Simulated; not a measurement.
# MnSe under changes of volume

One of the cells (20.443 Å³/atom); the others are scaled copies at fixed shape and fractional positions:

```
Se Mn
1.0
     0.00000    2.73429    2.73429
     2.73429    0.00000    2.73429
     2.73429    2.73429    0.00000
Se Mn
1 1
Direct
  0.50000 0.50000 0.50000
  0.00000 0.00000 0.00000
```

The cell is a database's computed one.

```yaml
Program: an electronic-structure code
Functional: PBE
Dispersion: D3(BJ)
Potentials_or_basis: built-in PAW
Cutoff: "420 eV (not typed: the program's choice for these potentials)"
k_mesh: 8 × 8 × 8
Occupations: fermi-dirac, width 0.05 eV
Spin: collinear spin, ferromagnetic start
Starting_moments: "[0.0, 4.0] μB"
```

```tsv
volume (Å³/atom)	energy over the lowest point (meV/atom)	pressure (GPa)	moment (μB per cell)
19.216	0.00	-2.4	4.65
19.625	7.50	-3.7	4.67
20.034	?	?	?
20.443	32.55	-5.8	4.71
20.851	48.66	-6.6	4.75
21.260	66.38	-7.2	4.79
21.669	85.42	-7.7	4.83
```

What does the run at 20.034 Å³/atom give?

Energy over the lowest point 18.54 meV/atom; pressure -4.9 GPa; moment 4.68 μB per cell.

Worked out: A Birch-Murnaghan fit of order 3 (a polynomial in V^(-2/3)) to the other rows has its minimum at 18.77 Å³/atom, just outside them, with B0 = V·E''(V) = 100 GPa (rough, since the energies scatter). It gives 18.61 meV/atom at 20.034 Å³/atom, against the run's 18.54, and -dE/dV = -4.9 GPa, against -4.9. A parabola through the other rows of the moment, of slope 0.0592 μB per Å³/atom there, gives 4.69 μB, against the run's 4.68.

Energies are extrapolated to zero smearing.

Caveats: a cell with one magnetic atom can't hold antiferromagnetic order, which such compounds often take; pairwise dispersion overbinds metals, which lowers pressure and volume.

Time and hardware: 7 timed runs behind this (PBE+D3(BJ) single point; inputs of 2 atoms) took 2.5 to 3 s of wall time each (median 2.8 s), on 2 threads of Arm Neoverse V1. Launch command: `dft run input.yaml --threads 2 --pin off --max-ram 5120MiB --backend cpu --events-out ev --progress --plain --runs-dir out`. The hosts were shared, so the times are rough. The program was a development build.
